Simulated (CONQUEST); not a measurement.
SnO2 (Cassiterite):

```
Sn O
1.0
     3.18650    0.00000    0.00000
     0.00000    4.73800    0.00000
     0.00000    0.00000    4.73800
Sn O
2 4
Direct
  0.50000 0.50000 0.50000
  0.00000 0.00000 0.00000
  0.50000 0.19290 0.19290
  0.00000 0.69290 0.30710
  0.50000 0.80710 0.80710
  0.00000 0.30710 0.69290
```

Base run:

```yaml
Program: CONQUEST 1.3
Functional: PBE
Potentials_or_basis: PseudoDojo NC PBE, DZP, grid cutoff 150 Ha
k_mesh: 8 × 6 × 6
Occupations: fermi-dirac, width 0.05 eV
Spin: no spin polarisation
```

Its results: band gap on the k mesh 1.04 eV, direct; pressure 17.8 GPa; largest force 0.274 eV/Å.

Problem. After a change of settings the same cell gave: band gap on the k mesh 0.25 eV, direct; pressure 29.0 GPa; largest force 0.508 eV/Å. Which change was it?
A. potentials or basis from PseudoDojo NC PBE, DZP, grid cutoff 150 Ha to PseudoDojo NC PBE, SZP, grid cutoff 150 Ha; k mesh from 8 × 6 × 6 to 5 × 3 × 3
B. potentials or basis from PseudoDojo NC PBE, DZP, grid cutoff 150 Ha to PseudoDojo NC PBE, SZP, grid cutoff 150 Ha; k mesh from 8 × 6 × 6 to 6 × 4 × 4
C. potentials or basis from PseudoDojo NC PBE, DZP, grid cutoff 150 Ha to PseudoDojo NC PBE, SZ, grid cutoff 150 Ha
D. potentials or basis from PseudoDojo NC PBE, DZP, grid cutoff 150 Ha to PseudoDojo NC PBE, SZP, grid cutoff 150 Ha

Solution. C.

Caveats: spin-orbit coupling is left out, which moves the levels of the heavy elements; the basis of atomic orbitals isn't converged, which shifts pressures, moduli and gaps; so large a pressure means that the cell lies far from this level's equilibrium, or that cutoff or potentials fall short (some runs); the atomic basis is small (some runs); the pressure on the cell as given is tens of GPa (some runs).

Not every run made on this cell is shown here.

Time and hardware: 8 timed runs behind this (PBE single point) took 20 to 99 s of wall time each (median 44 s), on one thread of AMD EPYC 9R45 (Zen 5) or Intel Xeon Platinum 8488C (Sapphire Rapids). Launch command: `Conquest`. The hosts were shared, so the times are rough.
